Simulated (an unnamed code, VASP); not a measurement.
# Si54HC54 (start site: H_i (antibonding, by C)): VASP beside the unnamed code

Wanted: the spread between two codes on one cell, functional and k mesh. The cell is taken from a series of runs on this material, whose earlier steps may have relaxed, scaled, displaced or heated it; both programs get it as it stands.

Main program and level: unnamed code; plane waves, with VASP 6.6.1 beside it; r2SCAN.

## (1) The structure

The cell holds 109 atoms: 54 Si, 54 C and 1 H. Its edges and angles: a = 9.236 Å, b = 9.236 Å, c = 15.108 Å, α = 90.0°, β = 90.0°, γ = 120.0°. It derives from SiC (SiC (P6_3mc)). Nearest the centre at fractional (0.491, 0.509, 0.566): H109 at 0.06 Å, C83 at 1.05 Å, Si29 at 1.95 Å, Si53 at 1.96 Å, Si27 at 1.96 Å, C81 at 2.27 Å, C65 at 2.27 Å, C89 at 2.27 Å. The cell carries charge +1.

## (2) the unnamed code: single point, r2SCAN

The unnamed code runs on its PAW soft_1 files.

A single point takes one fixed geometry, so differences don't come from the geometry; what else differs is listed under the comparison.

input.yaml reads:

```yaml
crystal:
  checkpoint: "../qp1.relax.run"
  host: checkpoint
total_charge: 1
basis:
  ecutwfc: 500
  xc_grid: 2
hamiltonian:
  xc: r2scan
  pseudopotentials: { kind: paw, paw: { folder: soft_1 } }
kpoints:
  mp_grid: { grid: [2, 2, 2], shift: [0.5, 0.5, 0.5] }
scf:
  occupations: { method: fermi_dirac, width: 0.01 }
  max_iter: 60
output:
  forces: true
  eigenvalues: true
  charged_corrections:
    epsilon: [7.09, 7.09, 7.35]
    static_epsilon: [10.43, 10.43, 10.95]
    defect_position: [0.490717, 0.509283, 0.565909]
  eigenstates: { localisation: true }
  populations: true
  band_densities: [{ bands: [v1, v1] }, { bands: [c1, c1] }]
  write_density: true
  write_potential: true
  volumetric_format: npy
checkpoint:
  read: "../qp1.relax.run"
  write: "../qp1.point.run"
  compress: false
  write_wavefunctions: false
  write_every: 100000
```

Started as:

```bash
> dft run input.yaml --threads 4 --pin off --max-ram 15073MiB --backend cpu --events-out ev --progress --plain --runs-dir out
```

Numbers of over 12 decimals in the logs are rounded to 6 here.

The log of the run:

```text
crystal.checkpoint: the structure is that of <dir>, a `relax` run, at its step 6: its result, under r2scan at a charge of 1 e; 109 atoms read, 0 with a starting moment; crystal.structure_sha256 for this input is
Engine: dft, aarch64-unknown-linux-gnu
Pseudopotentials: kind: paw
Pseudopotential: Si, paw, valence charge 4, recommended cutoff 500 eV (meta_gga), soft_1/Si.paw
Pseudopotential: C, paw, valence charge 4, recommended cutoff 500 eV (meta_gga), soft_1/C.paw
Pseudopotential: H, paw, valence charge 1, recommended cutoff 500 eV (meta_gga), soft_1/H.paw
Functional definition: r2SCAN
  parameter k0 = 0.174
  parameter k1 = 0.065
  parameter a1 = 4.9479
  exchange = r2scan_x(k0 = k0, k1 = k1, a1 = a1)
  correlation = r2scan_c
Crystal: 109 atoms, lattice volume = 1116.095 Å³
Basis set: ecut = 500 eV, 28399 PW (Γ), exchange–correlation on 144×144×240 points (8 copies of the dense FFT grid, shifted against one another)
Bands: 325, of which v1, the nominal top of the filled ones, is band 216 counted from 1 (215 counted from 0)
Symmetry: 1 space group operations
Space group: P1 (ITA 1), of the structure as read, at distance tolerance 1.0e-4 Å
k-points: 4 of 8 (time reversal used)
Non-local potential: Si, projectors of the file, l = 0: 2, l = 1: 2, l = 2: 1
Non-local potential: C, projectors of the file, l = 0: 2, l = 1: 2, l = 2: 1
Non-local potential: H, projectors of the file, l = 0: 2, l = 1: 1
PAW form: soft (Blöchl's): semilocal exchange-correlation on the pseudo side does not see the compensation charge
PAW frozen core: Si, regenerated for the run's functional (the file was generated under x = pbe(κ = 0.804, μ = 0.219515), c = pbe(β = 0.066725))
PAW frozen core: C, regenerated for the run's functional (the file was generated under x = pbe(κ = 0.804, μ = 0.219515), c = pbe(β = 0.066725))
PAW one-centre angular grid: Si, 302 points (default); XC on 160 Gauss nodes
PAW one-centre angular grid: C, 302 points (default); XC on 219 of its mesh's 2255 points in the sphere
PAW one-centre angular grid: H, 302 points (default); XC on 160 Gauss nodes
Initial density: read from a saved state, or passed on in memory by an earlier SCF of this step, an earlier step, the calling program or the single point that the run made first
Initial wavefunctions: pseudopotential atomic-orbital guess — the wavefunctions supplied were not used: k-point sampling differs
Functional: x = r2scan, c = r2scan; τ floored in thin density (d = 2e-4 eV/Å³)
iter 1 solved again at ethr=1.73e-5 eV; its pass at ethr=3.10e-3 eV (dr2=7.49e-2 eV) is discarded
SCF iter   1: F=—  HF=-48156.339149 eV  |F-HF|=—  |Δ(HF+E_count)|=         —  Δρ=3.08e-3  dr2=7.25e-2  dr2_τ=4.78e-3  ethr=1.73e-5  ⟨swp⟩=9.5  Hψ=10009  notcnv=0
preconditioner: auto → Resta (q_TF=auto, 2.329 Å⁻¹)  ε∞=4.3  [insulator: Δε(μ)=2.554 eV  Ē_g=12.780 eV  σ=0.010 eV  W_gap=1.00  n_scr=244 (ndim 8)  ℏωp=23.1 eV  f_vac=0.000  D(μ)=0.00/eV (n_scr^D=0)  ε∞_Penn≈4.3]
SCF iter   2: F=—  HF=-48156.342587 eV  |F-HF|=—  |Δ(HF+E_count)|=   3.44e-3  Δρ=1.68e-3  dr2=1.77e-2  dr2_τ=5.70e-4  ethr=1.68e-5  ⟨swp⟩=5.2  Hψ=2597  notcnv=0
SCF iter   3: F=—  HF=-48156.347775 eV  |F-HF|=—  |Δ(HF+E_count)|=   5.19e-3  Δρ=3.78e-4  dr2=1.09e-3  dr2_τ=8.96e-5  ethr=4.10e-6  ⟨swp⟩=4.8  Hψ=2599  notcnv=0
SCF iter   4: F=—  HF=-48156.348216 eV  |F-HF|=—  |Δ(HF+E_count)|=   4.41e-4  Δρ=4.31e-5  dr2=1.32e-5  dr2_τ=4.16e-7  ethr=2.52e-7  ⟨swp⟩=3.0  Hψ=2166  notcnv=0
SCF iter   5: F=—  HF=-48156.347735 eV  |F-HF|=—  |Δ(HF+E_count)|=   4.81e-4  Δρ=6.14e-6  dr2=4.46e-7  dr2_τ=3.42e-8  ethr=3.05e-9  ⟨swp⟩=2.0  Hψ=2164  notcnv=0
SCF iter   6: F=-48156.347735 eV  HF=-48156.347735 eV  |F-HF|=1.26e-8  |Δ(HF+E_count)|=   5.97e-8  Δρ=1.62e-6  dr2=3.35e-8  dr2_τ=3.60e-9  ethr=2.31e-11  ⟨swp⟩=14.2  Hψ=10069  notcnv=0
SCF 1 converged in 6 iterations: F = -48156.347735 eV  dr2 = 3.35e-8
  greatest PAW one-centre occupation: 0.660 electrons in one spin orbital (limit 2), on the C atom at site 106 (counted from 0), in its partial waves of l = 0
SCF converged after 6 iterations
Free energy (F): -48156.347735 eV
Harris-Foulkes:  -48156.347735 eV  (|F-HF|=1.26e-8)
Internal energy: -48156.347735 eV  (E = F + TS)
E sigma→0 (E₀):  -48156.347735 eV
Fermi energy:    10.684788 eV
--- Per-component energies (eV) ---
  E_band       = 1375.556241
  E_kinetic    = 7227.120608
  E_local      = -5149.734521  (includes V_loc(G=0)·N_el)
  E_nonlocal   = 2371.694598
  E_hartree    = 1750.296342
  E_xc         = -5478.702079
  E_vxc        = -6363.113289  (∫ρ·V_xc dr)
  E_paw        = -33475.774892  (= ΣΔE_a)
  E_vpaw       = -506.828468  (= ΣTr[D̂ρ^β])
  E_aug_tail   = 0.000716  (compensation charges beyond the density's cutoff)
  E_vtau       = 295.824687  (kinetic-family band-sum trace: ∫τ·v_τ [+ j·A + Jᵃ·Aᵃ] dr)
  E_ewald      = -15395.783330
  E_core_change = -5.465177  (= ΣΔE_core)
[...]
k-point 3: bands = [... 212 lower, 8.9194, 9.1439, 9.2075, 9.4049, 12.0163, 12.1909, 12.6202, 12.6704, ... 105 higher]
--- Löwdin populations: 109 sites ---
  site symbol       q [e]
     0     Si      2.9253
     1     Si      2.9250
     2     Si      2.9356
     3     Si      2.9393
     4     Si      2.9406
     5     Si      2.9389
     6      C      4.9809
     7      C      4.9813
     8      C      4.9677
     9      C      4.9679
    10      C      4.9708
    11      C      4.9694
    12     Si      2.9248
    13     Si      2.9245
    14     Si      2.9523
    15     Si      2.9402
    16     Si      2.9449
    17     Si      2.9394
    18      C      4.9807
    19      C      4.9803
    20      C      4.9660
    21      C      4.9672
    22      C      4.9722
    23      C      4.9690
[...]
101     Si      2.9394
   102      C      4.9813
   103      C      4.9826
   104      C      4.9677
   105      C      4.9678
   106      C      4.9707
   107      C      4.9694
   108      H      0.7040
  spilling = 0.010156 (of n_electrons = 432.000000)
--- Band densities, each state counted as filled ---
  window                                       electrons  max residual (eV)  cut levels
  bands: [v1, v1]                               2.000000             2.3e-9           0
  bands: [c1, c1]                               2.000000             2.9e-4           0
```

The job ended after 3.1 min (4 threads of Arm Neoverse V2, shared host; peak memory 8 GiB).

## (3) VASP: single point, r2SCAN

The same cell, functional, mesh and smearing now go to VASP, with its own data sets.

Lines of VASP's logs that name or quote its potential files are left out.

INCAR reads:

```
SYSTEM = Si54HC54
PREC = Accurate
ENCUT = 580
EDIFF = 1E-06
NELM = 120
ISMEAR = -1
SIGMA = 0.01
LREAL = Auto
ALGO = Normal
METAGGA = R2SCAN
LASPH = .TRUE.
NELECT = 432
NBANDS = 296
LORBIT = 11
LWAVE = .FALSE.
LCHARG = .FALSE.
ISIF = 2
ISYM = 0
GGA_COMPAT = .FALSE.
EFERMI = MIDGAP
LMIXTAU = .TRUE.
KPAR = 4
```

POSCAR reads:

```
Si54HC54
1.0
    9.2359949282      0.0000000000      0.0000000000
   -4.6179974641      7.9986062370      0.0000000000
    0.0000000000      0.0000000000     15.1078644027
Si C H
54 54 1
Direct
    0.1119998267      0.2212596489      0.8337726370
    0.2213156378      0.1101612205      0.3318940852
    0.2220196618      0.1099649966      0.6674434264
[... 1 atom line left out ...]
    0.9995546051      0.0008354008      0.4994131790
[... 2 atom lines left out ...]
    0.2210980738      0.4451612749      0.3322682756
    0.2219509972      0.4426747935      0.6673262255
[... 1 atom line left out ...]
    0.9984039183      0.3334898680      0.4996011784
[... 3 atom lines left out ...]
    0.2231732473      0.7769681820      0.6669152379
[... 1 atom line left out ...]
    0.0014778298      0.6677878212      0.4994321524
[... 1 atom line left out ...]
    0.4451539458      0.2205978228      0.8348157459
[... 1 atom line left out ...]
    0.5565011304      0.1098841459      0.6675255812
[... 1 atom line left out ...]
    0.3325938175      0.9989971119      0.4994372509
[... 1 atom line left out ...]
    0.4454615912      0.5548696093      0.8342588802
    0.5550966844      0.4452296693      0.3323935341
    0.5587203203      0.4410536678      0.6738311609
[... 1 atom line left out ...]
    0.3218763167      0.3239509277      0.4962441307
[... 2 atom lines left out ...]
    0.5551880371      0.7793349068      0.3322419420
    0.5574808236      0.7782280796      0.6673719478
[... 1 atom line left out ...]
    0.3333049982      0.6670105582      0.4988938463
[... 5 atom lines left out ...]
    0.6668585950      0.0020404044      0.4996149364
[... 1 atom line left out ...]
    0.7797037624      0.5551464074      0.8347808868
[... 1 atom line left out ...]
    0.8903018774      0.4436800310      0.6675286374
[... 1 atom line left out ...]
    0.6680194691      0.3327511584      0.4994283273
[... 2 atom lines left out ...]
    0.8903275965      0.7791193537      0.3318622288
    0.8900671463      0.7780268494      0.6674574827
[... 1 atom line left out ...]
    0.6767075046      0.6788559154      0.4959962541
[... 3 atom lines left out ...]
    0.1117859405      0.2210799799      0.7085444585
[... 1 atom line left out ...]
    0.2211848705      0.1089438092      0.5421354500
[... 3 atom lines left out ...]
    0.1125614258      0.5547373217      0.7083567003
[... 1 atom line left out ...]
    0.2219574139      0.4435458492      0.5415006990
[... 5 atom lines left out ...]
    0.2230569136      0.7773311912      0.5418942348
[... 3 atom lines left out ...]
    0.4445152319      0.2192426847      0.7093851824
[... 1 atom line left out ...]
    0.5547882578      0.1130320890      0.5423223515
[... 2 atom lines left out ...]
    0.3320001707      0.3331564382      0.3734593424
    0.4460476604      0.5540832453      0.7084336628
[... 1 atom line left out ...]
    0.5523676741      0.4472360691      0.5430410535
[... 2 atom lines left out ...]
    0.3332134395      0.6672315735      0.3742562116
    0.4454216507      0.8876123122      0.7083444923
[... 1 atom line left out ...]
    0.5567953720      0.7783368331      0.5414942344
[... 8 atom lines left out ...]
    0.6654272066      0.3350579259      0.3755635649
    0.7806998112      0.5555037115      0.7093218571
[... 1 atom line left out ...]
    0.8874982857      0.4455974014      0.5423267590
[... 2 atom lines left out ...]
    0.6673465769      0.6685223127      0.3733649341
    0.7790739002      0.8883859722      0.7085507435
[... 1 atom line left out ...]
    0.8913255163      0.7790267343      0.5421366910
[... 1 atom line left out ...]
    0.4895977562      0.5151553868      0.5670445006
```

KPOINTS reads:

```
Points of the shifted mesh
8
Reciprocal
 0.2500000000  0.2500000000  0.2500000000 1
 0.2500000000  0.2500000000  0.7500000000 1
 0.2500000000  0.7500000000  0.2500000000 1
 0.2500000000  0.7500000000  0.7500000000 1
 0.7500000000  0.2500000000  0.2500000000 1
 0.7500000000  0.2500000000  0.7500000000 1
 0.7500000000  0.7500000000  0.2500000000 1
 0.7500000000  0.7500000000  0.7500000000 1
```

Potentials, in the order of the species: Si, C and H (PBE family, release 64).

Started as:

```bash
> mpirun -np 8 vasp_std
```

The log of the run:

```text
[banner, memory and clock lines left out]
running    8 mpi-ranks, on    1 nodes
[...]
|                                                                             |
|           W    W    AA    RRRRR   N    N  II  N    N   GGGG   !!!           |
|           W    W   A  A   R    R  NN   N  II  NN   N  G    G  !!!           |
|           W    W  A    A  R    R  N N  N  II  N N  N  G       !!!           |
|           W WW W  AAAAAA  RRRRR   N  N N  II  N  N N  G  GGG   !            |
|           WW  WW  A    A  R   R   N   NN  II  N   NN  G    G                |
|           W    W  A    A  R    R  N    N  II  N    N   GGGG   !!!           |
|                                                                             |
|     For optimal performance we recommend to set                             |
|       NCORE = 2 up to number-of-cores-per-socket                            |
|     NCORE specifies how many cores store one orbital (NPAR=cpu/NCORE).      |
|     This setting can greatly improve the performance of VASP for DFT.       |
[...]
DAV:   5    -0.121589907018E+04   -0.10435E+00   -0.10416E+00  5720   0.163E+00BRMIX: very serious problems
 the old and the new charge density differ
 old charge density:   433.00000 new  432.00000
BRMIX: very serious problems
 the old and the new charge density differ
 old charge density:   433.00000 new  432.00000
BRMIX: very serious problems
 the old and the new charge density differ
 old charge density:   433.00000 new  432.00000
BRMIX: very serious problems
 the old and the new charge density differ
 old charge density:   433.00000 new  432.00000
    0.676E+01
DAV:   6    -0.111270310134E+04    0.10320E+03   -0.29592E+02  5448   0.233E+01    0.376E+01
DAV:   7    -0.105304323101E+04    0.59660E+02   -0.19916E+01  5704   0.801E+00    0.150E+01
DAV:   8    -0.110761298040E+04   -0.54570E+02   -0.14690E+01  4960   0.771E+00    0.108E+01
DAV:   9    -0.107985332492E+04    0.27760E+02   -0.42059E+00  5056   0.433E+00    0.499E+00
[...]
DAV:  21    -0.105438086842E+04   -0.40499E-04   -0.21130E-05  5024   0.119E-02    0.937E-03
DAV:  22    -0.105438087141E+04   -0.29920E-05   -0.36712E-06  4264   0.435E-03    0.506E-03
DAV:  23    -0.105438087211E+04   -0.69727E-06   -0.13561E-06  2768   0.210E-03
   1 F= -.10543809E+04 E0= -.10543809E+04  d E =0.000000E+00
```

From OUTCAR (step 3):

```text
  FREE ENERGIE OF THE ION-ELECTRON SYSTEM (eV)
  ---------------------------------------------------
  free  energy   TOTEN  =     -1054.3808721118 eV

  energy  without entropy=    -1054.3808721118  energy(sigma->0) =    -1054.38087211
```

The run ends at a pressure of -1.60 GPa, with forces up to 0.092 eV/Å.

## (4) Side by side

Known differences besides the potentials themselves: VASP keeps PBE cores, the unnamed code makes them for the functional; the cutoff is 500 eV in the unnamed code and 580 eV in VASP (PREC = Accurate, projectors in real space). Total energies have different zeros and are not compared.

The two programs side by side:

| quantity | unnamed code | VASP | difference |
| --- | --- | --- | --- |
| gap on the k mesh (eV) | 2.551 | 2.563 | -0.012 |

Forces on 9 of the 109 atoms, those with the largest forces and the largest differences (eV/Å; atoms numbered as in POSCAR):

| atom | unnamed code x, y, z | VASP x, y, z |
| --- | --- | --- |
| Si5 | 0.065, -0.039, 0.046 | 0.063, -0.037, 0.046 |
| C55 | -0.071, 0.028, -0.046 | -0.071, 0.028, -0.046 |
| C56 | 0.068, -0.051, -0.035 | 0.067, -0.050, -0.034 |
| C67 | -0.077, 0.024, -0.044 | -0.078, 0.024, -0.044 |
| C74 | 0.072, -0.036, -0.035 | 0.073, -0.036, -0.034 |
| C77 | -0.026, 0.028, -0.025 | -0.030, 0.024, -0.022 |
| C83 | -0.108, 0.059, -0.013 | -0.045, 0.021, -0.038 |
| C97 | -0.069, 0.026, -0.048 | -0.068, 0.026, -0.047 |
| H109 | 0.036, -0.011, 0.030 | -0.011, 0.018, 0.049 |

The forces differ by 5.7 meV/Å r.m.s., which is 16.3 % of the r.m.s. force of 0.035 eV/Å (both taken over all components). A gap on the mesh is an upper bound, since the band edges may lie between its points. The cell carries a charge of +1 e against a uniform background, so its pressure also hangs on how the neutralising background is counted, and in a defect's cell a gap may be the spacing between its levels.

## (5) Summary of results

```yaml
r_m_s_force_difference_single_point_r2scan: 5.7 meV/Å
```

**Reading.** The r.m.s. force difference is 5.7 meV/Å (single point, r2SCAN), within the 12 meV/Å picked in this series as the mark of a large difference. Such differences can come from data sets, numerical settings and the points named under the comparisons, not from the functional's error against experiment.

[Lines on the potential files, build, host, timing and source positions are cut from VASP's logs without a mark.]

[Logs are printed without paths, hosts, clocks, repeated set-up lines and the standing remarks that a program may print on its own settings, such as how far it seeks lower states.]

[Hosts, paths, dates, database ids (printed as entryN), source tags and the programs' standing remarks are cut or masked in the printed files.]

[VASP runs that did not converge can be left out without a line of their own.]
